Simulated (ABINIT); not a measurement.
**AlAs: single point with PBEsol**

Crystal: AlAs.

```
As Al
1.0
     0.00000    2.83040    2.83040
     2.83040    0.00000    2.83040
     2.83040    2.83040    0.00000
As Al
1 1
Direct
  0.75000 0.75000 0.75000
  0.00000 0.00000 0.00000
```

```yaml
Program: ABINIT 10.8.3 (patched build)
Task: single point
Functional: PBEsol
Potentials_or_basis: PseudoDojo NC SR PBEsol v0.4.1 standard
Cutoff: 1034 eV
k_mesh: 6 × 6 × 6
Occupations: fermi-dirac, width 0.05 eV
Spin: no spin polarisation
```

```json
{
 "Pressure": "-0.3 GPa",
 "Band gap on the k mesh": "1.32 eV, indirect (least direct gap 1.95 eV)",
 "Valence electrons inside the program's atomic spheres": "As 12.43; Al 0.89"
}
```

Levels at points of the mesh, in eV from the valence-band top:
| k point | band 5 | band 6 | band 7 | band 8 | band 9 | band 10 | band 11 | band 12 | band 13 |
| --- | --- | --- | --- | --- | --- | --- | --- | --- | --- |
| (0.00, 0.00, 0.00) | -34.46 | -11.90 | 0.00 | 0.00 | 0.00 | 1.95 | 4.26 | 4.26 | 4.26 |
| (0.50, 0.00, 0.00) | -34.46 | -10.47 | -5.60 | -0.83 | -0.83 | 2.07 | 4.64 | 4.64 | 7.59 |
| (0.50, 0.50, 0.00) | -34.46 | -9.93 | -5.44 | -2.19 | -2.19 | 1.32 | 2.23 | 10.26 | 10.26 |

Run time: 27 s on 1 thread of Arm Neoverse V1 (shared host), peak memory 0.09 GiB.

A k mesh can miss the band edges.
